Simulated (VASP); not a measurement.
Ti3AlC2:

```
Ti Al C
1.0
     3.07200    0.00000    0.00000
    -1.53600    2.66043    0.00000
     0.00000    0.00000   18.73000
Ti Al C
6 2 4
Direct
  0.00000 0.00000 0.00000
  0.00000 0.00000 0.50000
  0.33333 0.66667 0.12900
  0.66667 0.33333 0.62900
  0.33333 0.66667 0.37100
  0.66667 0.33333 0.87100
  0.00000 0.00000 0.25000
  0.00000 0.00000 0.75000
  0.33333 0.66667 0.57010
  0.66667 0.33333 0.07010
  0.33333 0.66667 0.92990
  0.66667 0.33333 0.42990
```

* Program: VASP 6.6.1
* Task: relaxation of cell and atoms
* Functional: PBE
* Potentials or basis: VASP PAW PBE potentials, release 64 (Ti_sv, Al, C)
* Cutoff: 600 eV
* k mesh: 15 × 15 × 2
* Occupations: methfessel-paxton, width 0.1 eV
* Spin: no spin polarisation

At the start: pressure -1.2 GPa; volume 12.76 Å³/atom.

Question: Where does the relaxation end?

Answer: Over 9 steps the energy falls by 3.9 meV/atom and the volume is 12.77 Å³/atom (+0.1 %); space group P6_3/mmc (No. 194, to 0.05 Å).

The path:
| step | energy change (eV) | largest force (eV/Å) | pressure (GPa) | volume (Å³) |
| --- | --- | --- | --- | --- |
| 1 | 0.0000 | 0.5421 | -1.24 | 153.08 |
| 2 | -0.0241 | 0.1952 | 2.48 | 150.89 |
| 3 | -0.0328 | 0.1312 | 1.18 | 151.63 |
| 4 | -0.0424 | 0.0851 | -0.22 | 153.11 |
| 5 | -0.0424 | 0.0859 | -0.20 | 153.06 |
| 6 | -0.0457 | 0.0441 | -0.06 | 153.09 |
| 7 | -0.0468 | 0.0102 | 0.07 | 153.12 |
| 8 | -0.0468 | 0.0087 | -0.10 | 153.25 |
| 9 | -0.0468 | 0.0020 | -0.02 | 153.19 |

Final structure:
```
Ti Al C
1.0
     3.07954    0.00000    0.00000
    -1.53977    2.66696    0.00000
     0.00000    0.00000   18.65157
Ti Al C
6 2 4
Direct
  0.00000 0.00000 0.00000
  0.00000 0.00000 0.50000
  0.33333 0.66667 0.12696
  0.66667 0.33333 0.62696
  0.33333 0.66667 0.37304
  0.66667 0.33333 0.87304
  0.00000 0.00000 0.25000
  0.00000 0.00000 0.75000
  0.33333 0.66667 0.56937
  0.66667 0.33333 0.06937
  0.33333 0.66667 0.93063
  0.66667 0.33333 0.43063
```

Timing: the PBE cell relaxation behind this (12 atoms in its input) took 18 min of wall time on 4 MPI ranks of Intel Xeon Platinum 8488C (Sapphire Rapids). Command: `mpirun -np 4 vasp_std > vasp.out`. The host was shared with other jobs, which can slow a run.
